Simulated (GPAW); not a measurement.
# HfN: relaxation of cell and atoms with PBEsol+D3(BJ)

HfN:

```
Hf N
1.0
     0.00000    2.25600    2.25600
     2.25600    0.00000    2.25600
     2.25600    2.25600    0.00000
Hf N
1 1
Cartesian
  0.0000 0.0000 0.0000
  2.2560 2.2560 2.2560
```

```yaml
Program: GPAW 26.7.0
Task: relaxation of cell and atoms
Functional: PBEsol
Dispersion: D3(BJ)
Potentials_or_basis: PAW data sets generated in the run's folder for this functional
Cutoff: 800 eV
Basis: pw
k_mesh: 10 × 10 × 10
Occupations: fermi-dirac, width 0.05 eV
Spin: no spin polarisation
Maxiter: 150
Optimizer: BFGS
Fmax: 0.01 eV/Å
Max_steps: 60
Convergence: density=1e-05 forces=0.0001
```

```yaml
Relaxed_volume: 11.20 Å³/atom
Relaxed_cell: a = 3.164 Å, b = 3.164 Å, c = 3.164 Å, α = 60.00°, β = 60.00°, γ = 60.00°
Space_group_after_relaxing_to_0.05_Å: Fm-3m (No. 225)
Energy_gained_by_relaxing: 5.2 meV/atom
Ionic_steps: 3
Pressure_after_relaxing: 0.1 GPa
Band_gap_on_the_k_mesh: none (metal or under the smearing width)
Dispersion_energy_per_atom: -0.399 eV
```

Step by step:
| step | energy change (eV) | largest force (eV/Å) | pressure (GPa) | volume (Å³) |
| --- | --- | --- | --- | --- |
| 1 | 0.0000 | 0.0000 | -7.08 | 22.96 |
| 2 | -0.0077 | 0.0000 | -4.03 | 22.72 |
| 3 | -0.0104 | 0.0000 | 0.12 | 22.40 |

Final structure:
```
Hf N
1.0
     0.00000    2.23735    2.23735
     2.23735    0.00000    2.23735
     2.23735    2.23735    0.00000
Hf N
1 1
Direct
  0.00000 0.00000 0.00000
  0.50000 0.50000 0.50000
```

Levels at points of the mesh, in eV from the Fermi level:
```tsv
k point	band 6	band 7	band 8	band 9	band 10	band 11	band 12	band 13
(0.00, 0.00, 0.00)	-3.04	-3.04	-3.04	-0.43	-0.43	-0.43	1.96	1.96
(0.50, 0.50, 0.00)	-5.45	-4.01	-3.71	-3.71	4.19	5.70	5.70	5.92
(0.50, 0.50, 0.50)	-9.10	-6.36	-6.36	3.38	3.80	3.80	4.55	9.14
```

It took 67 s on 1 thread of Arm Neoverse V1, on a shared host, peak memory 0.22 GiB.

Caveat: the real-space grid changes only in steps as the cell moves; pairwise dispersion overbinds metals, which lowers pressure and volume. Spin-orbit coupling is left out, which matters for the levels of Hf.
